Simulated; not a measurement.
## NaCl polymorphs, one row open

The calculation used DFT PBE, scalar-relativistic, plane waves, PAW. All cells share a 420 eV cutoff and Γ-centred k meshes spaced at most about 0.3 Å⁻¹ (2π included). No spin polarisation.

Temperature and zero-point effects are left out. Rows are sorted by volume; energies count from the lowest form computed. Coordination counts Cl atoms around Na (those within 1.25 times the shortest such distance or 1.15 times the sum of covalent radii). The table shows 7 of 11 forms computed.

| row | form | source | atoms | coordination | V (Å³/atom) | gap on mesh (eV) | ΔE (meV/atom) |
| --- | --- | --- | --- | --- | --- | --- | --- |
| 1 | caesium chloride type, Pm-3m | COD | 2 | Na 8 | 21.5 | 3.97 | 155 |
| 2 | rock salt type, Fm-3m | COD | 2 | Na 6 | 23.1 | 5.00 | 0 |
| 3 | nickel arsenide type, P6_3/mmc | invented | 4 | Na 6 | 23.2 | 4.89 | ? |
| 4 | Cmmm | invented | 2 | Na 4 | 27.2 | 4.15 | 133 |
| 5 | Pm-3m | invented | 6 | Na 4 | 28.0 | 2.38 | 334 |
| 6 | zinc blende type, F-43m | invented | 2 | Na 4 | 30.5 | 4.85 | 67 |
| 7 | P4/mmm | invented | 2 | Na 4 | 46.8 | 4.57 | 141 |

The cell of row 3:

```
Na Cl
1.0
     3.95490    0.00000    0.00000
    -1.97745    3.42504    0.00000
     0.00000    0.00000    6.84324
Na Cl
2 2
Direct
  0.00000 0.00000 0.00000
  0.00000 0.00000 0.50000
  0.66667 0.33333 0.75000
  0.33333 0.66667 0.25000
```

**Question.** How far above the lowest form does the open row lie?

**Answer.** 25 meV/atom, which puts it above row 2 and below row 6. Counting Cl atoms around Na, row 3 and the lowest form (row 2) both have Na 6. Checks: no imaginary mode on a 2×2×1 q mesh.

The lowest form is a structure that the Crystallography Open Database (COD) lists.

No dispersion correction is applied, so the spacing and binding between layers, chains or molecules are poorly described (P4/mmm), and this can change margins and order among such cells. Kohn–Sham gaps at this level usually fall short of measured ones. Cells relaxed within their symmetry can be saddle points. Some types were kept out of the candidates beforehand, so the set may lack a known form.
